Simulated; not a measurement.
Runs of the program on ScS. Symmetry: Fm-3m, No. 225, cubic system. The conventional cell has a = 5.166 Å, b = 5.166 Å, c = 5.166 Å, α = 90.00°, β = 90.00°, γ = 90.00°. Sc (site symmetry m-3m) is surrounded by 6 S at 2.58 Å. S (site symmetry m-3m) has 6 Sc at 2.58 Å as nearest neighbours.

```csv
task,level,cell,smearing,points for each segment of the path,gap on the mesh (eV),pressure (GPa),relaxed volume (Å³/atom)
band structure,BLYP,as given,fermi-dirac 0.05 eV,14,none,8.3,-
single point,PBE,as given,gaussian 0.015 eV,-,none,3.1,-
relaxation of cell and atoms,PBEsol,relaxed,fermi-dirac 0.05 eV,-,-,0.0,17.04
single point,PBE,as given,gaussian 0.011 eV,-,none,3.1,-
relaxation of cell and atoms,PBE,relaxed,fermi-dirac 0.05 eV,-,-,0.0,(a)
```

Alike in all rows: potentials or basis built-in PAW; no spin polarisation; k mesh 9 × 9 × 9; cutoff (eV) 420.

Q: Estimate the missing entries.

A: (a) 17.75.

Caveats: the PAW data sets come from PBE, with cores solved anew for the run's functional, which leaves a small shift of forces and pressure (some runs); the plane-wave basis is chosen anew once the cell has moved, so the energies of steps on either side of that aren't comparable (some runs).

A gap of «none» marks a metal or a gap under the smearing width.

Wall time of the runs with 2 atoms in the input: PBE single point (2 runs), 0.54 to 0.69 s each; BLYP band structure, 1.3 s; PBE cell relaxation, 2 s; PBEsol cell relaxation, 2.2 s. They ran on 2 threads of Arm Neoverse V2. The times give a sense of scale, and aren't a controlled comparison. The hosts were shared with other jobs. The program was a development build.
